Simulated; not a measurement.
Crystal: Ni3Se2.

```
Se Ni
1.0
     3.01509    1.74076    2.42004
    -3.01509    1.74076    2.42004
     0.00000   -3.48153    2.42004
Se Ni
2 3
Direct
  0.75000 0.75000 0.75000
  0.25000 0.25000 0.25000
  0.25000 0.75000 0.50000
  0.75000 0.50000 0.25000
  0.50000 0.25000 0.75000
```

```yaml
Program: an electronic-structure code
Task: single point
Functional: PBE
Potentials_or_basis: all-electron LAPW, scalar-relativistic
Cutoff: 342 eV (chosen from the basis error)
Basis_error_allowed: 0.001 eV/atom
k_mesh: 6 × 6 × 6
Occupations: fermi-dirac, width 0.05 eV
Spin: collinear spin, ferromagnetic start
Starting_moments: "[0.0, 0.0, 1.0, 1.0, 1.0] μB"
```

On this cell: pressure 1.8 GPa; largest force 0.495 eV/Å; net moment 0.00 μB per cell; band gap on the k mesh none (metal or under the smearing width).

The same run follows on a disturbed copy (atoms moved at random, drawn with an rms of 0.05 Å):

```xyz
5
Lattice="3.0151 1.7408 2.4200 -3.0151 1.7408 2.4200 0.0000 -3.4815 2.4200" Properties=species:S:1:pos:R:3 pbc="T T T"
Se   -0.0116   -0.0594    5.4467
Se    0.0232    0.0197    1.7997
Ni   -1.4908    0.0114    3.6308
Ni    0.7429    1.2996    3.5632
Ni    0.7421   -1.2975    3.6518
```

Problem. What changes?

Solution. The energy (extrapolated to zero smearing) moves by +13.9 meV/atom; pressure 2.3 GPa; largest force 0.962 eV/Å; net moment 0.00 μB per cell; band gap on the k mesh none (metal or under the smearing width).

Forces on the atoms (eV/Å):
```
Se   0.100  0.819  0.496
Se  -0.323 -0.496 -0.607
Ni  -0.381 -0.193 -0.203
Ni   0.362 -0.087  0.875
Ni   0.243 -0.043 -0.560
```

Stress tensor (GPa, compression positive):
```
 0.44 -0.75  0.13
-0.75  2.92  0.40
 0.13  0.40  3.53
```

Caveats: the cell's inner coordinates are idealised or old, which leaves forces on the atoms; the starting moments weren't kept.

Of two timed runs behind this (PBE single point; inputs of 5 atoms), the shorter took 71 s of wall time and the longer 4.7 min, on 4 threads of Arm Neoverse V2. Launch command: `dft run input.yaml --threads 4 --pin off --max-ram 14336MiB --backend cpu --events-out ev --progress --plain --runs-dir out`. The hosts were shared, so the times are rough. The program was a development build.
